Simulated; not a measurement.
Band structure of HfRh3

```
Hf Rh
1.0
     3.91422    0.00000    0.00000
     0.00000    3.91422    0.00000
     0.00000    0.00000    3.91422
Hf Rh
1 3
Direct
  0.00000 0.00000 0.00000
  0.50000 0.00000 0.50000
  0.00000 0.50000 0.50000
  0.50000 0.50000 0.00000
```

Atoms are numbered in the order listed.

Structure from Materials Project entry mp-1027 (possibly hypothetical), not relaxed further.

Spin polarisation is left out, and whether a magnetic state lies lower isn't shown here.

No spin–orbit coupling, which matters for the heavy atoms here.

Level of theory: DFT, r2SCAN, all-electron LAPW, scalar-relativistic.

The runs use a Γ-centred 9×9×9 k mesh, Fermi–Dirac smearing of 0.05 eV, basis error target 1 meV/atom, no spin polarisation.

Points in fractions of the reciprocal vectors of this cell: Γ (0, 0, 0), X (0, 0.5, 0), M (0.5, 0.5, 0), R (0.5, 0.5, 0.5). The path joins them by straight lines in the order Γ–X–M–Γ–R–X–R–M; legs that retrace an earlier one aren't tabulated. Energies are in eV from the Fermi level.

Problem. Metal or insulator at this level of theory?

Solution. No gap opens: metallic or semimetallic.

Problem. Tabulate bands 57 to 64, counted from the lowest band of the run, along the path.

Solution. 
| k (1/Å) | point | band 57 | band 58 | band 59 | band 60 | band 61 | band 62 | band 63 | band 64 |
| --- | --- | --- | --- | --- | --- | --- | --- | --- | --- |
| 0.00 | Γ | -0.34 | -0.34 | 0.66 | 1.19 | 1.19 | 1.19 | 3.84 | 3.84 |
| 0.20 |  | -0.49 | -0.32 | 0.50 | 0.62 | 0.62 | 1.20 | 2.74 | 3.75 |
| 0.40 |  | -0.89 | -0.48 | -0.48 | -0.32 | 0.08 | 1.01 | 1.20 | 3.15 |
| 0.60 |  | -1.38 | -1.20 | -1.20 | -0.72 | -0.56 | -0.09 | 1.20 | 2.43 |
| 0.80 | X | -1.64 | -1.25 | -1.17 | -1.17 | -1.07 | -0.08 | 1.20 | 2.10 |
| 1.00 |  | -1.78 | -1.75 | -1.16 | -1.03 | -0.66 | -0.31 | 0.78 | 2.35 |
| 1.20 |  | -2.18 | -2.06 | -1.13 | -1.05 | -0.82 | -0.40 | 0.10 | 2.67 |
| 1.40 |  | -2.42 | -2.15 | -1.38 | -1.32 | -1.06 | -0.72 | -0.48 | 2.84 |
| 1.61 | M | -2.69 | -1.67 | -1.56 | -1.56 | -1.43 | -1.01 | -0.72 | 2.88 |
| 1.89 |  | -2.30 | -1.90 | -1.42 | -1.22 | -1.13 | -0.28 | -0.27 | 2.94 |
| 2.17 |  | -1.68 | -1.16 | -1.00 | -0.88 | -0.29 | 0.47 | 0.55 | 3.01 |
| 2.46 |  | -0.54 | -0.39 | 0.01 | 0.29 | 0.44 | 1.00 | 2.29 | 3.36 |
| 2.74 | Γ | -0.34 | -0.34 | 0.66 | 1.19 | 1.19 | 1.19 | 3.84 | 3.84 |
| 3.09 |  | -0.52 | -0.52 | -0.19 | -0.19 | 0.09 | 1.01 | 1.92 | 3.45 |
| 3.44 |  | -1.80 | -1.80 | -1.27 | -0.89 | -0.89 | 0.04 | 0.88 | 2.71 |
| 3.78 |  | -1.71 | -1.71 | -0.86 | -0.86 | -0.82 | 0.46 | 0.79 | 2.30 |
| 4.13 | R | -1.76 | -1.76 | 0.76 | 0.76 | 0.76 | 1.04 | 1.41 | 1.41 |
| 4.41 |  | -1.83 | -1.66 | -0.69 | -0.49 | -0.07 | 0.46 | 0.70 | 2.22 |
| 4.70 |  | -2.00 | -1.75 | -1.43 | -1.40 | -1.23 | -0.26 | 0.57 | 2.67 |
| 4.98 |  | -1.91 | -1.72 | -1.26 | -1.10 | -0.58 | -0.44 | 0.68 | 2.35 |
| 5.27 | X | -1.64 | -1.25 | -1.17 | -1.17 | -1.07 | -0.08 | 1.20 | 2.10 |
| 6.40 | R | -1.76 | -1.76 | 0.76 | 0.76 | 0.76 | 1.04 | 1.41 | 1.41 |
| 6.60 |  | -1.86 | -1.67 | -0.02 | -0.02 | 0.31 | 0.61 | 0.78 | 2.10 |
| 6.80 |  | -2.01 | -1.43 | -1.03 | -1.03 | -0.94 | -0.35 | 0.18 | 2.76 |
| 7.00 |  | -2.15 | -1.97 | -1.60 | -1.60 | -1.18 | -1.15 | -0.37 | 2.98 |
| 7.20 | M | -2.69 | -1.67 | -1.56 | -1.56 | -1.43 | -1.01 | -0.72 | 2.88 |

The run behind this (4 atoms in its input) took 1.9 min (wall time) on one thread (processor not recorded). The program was a development build.
